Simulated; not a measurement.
Crystal: MoSeS, a slab with vacuum.

```
Mo Se S
1.0
     3.24981    0.00000    0.00000
    -1.62490    2.81442    0.00000
     0.00000    0.00000   22.18204
Mo Se S
2 2 2
Cartesian
  1.6249 0.9381 9.9881
  0.0000 1.8763 3.3626
  0.0000 1.8763 8.3087
  0.0000 1.8763 11.6663
  1.6249 0.9381 4.8952
  1.6249 0.9381 1.8310
```

Base run:

```yaml
Program: an electronic-structure code
Functional: PBEsol
Potentials_or_basis: built-in PAW
Cutoff: 420 eV
Density_cutoff: 1680 eV
k_mesh: 9 × 9 × 2
Occupations: fermi-dirac, width 0.05 eV
Spin: no spin polarisation
Hubbard_terms: Mo d U = 5 eV
```

Its results: band gap on the k mesh 0.33 eV, direct; largest force 0.198 eV/Å.

Problem. The run is repeated on the same cell with these changes: hubbard terms from Mo d U = 5 eV to Mo d U = 4 eV. What comes out?

Solution. Band gap on the k mesh 0.45 eV, direct; largest force 0.187 eV/Å.

Caveats: the PAW data sets come from PBE, with cores solved anew for the run's functional, which leaves a small shift of forces and pressure.

Not every run made on this cell is shown here.

Cost: of two timed runs behind this (PBEsol+U band structure; inputs of 6 atoms), the shorter needed 53 s of wall time and the longer 97 s, on 2 threads of Arm Neoverse V2. The hosts were shared, so the times are rough. The program was a development build.
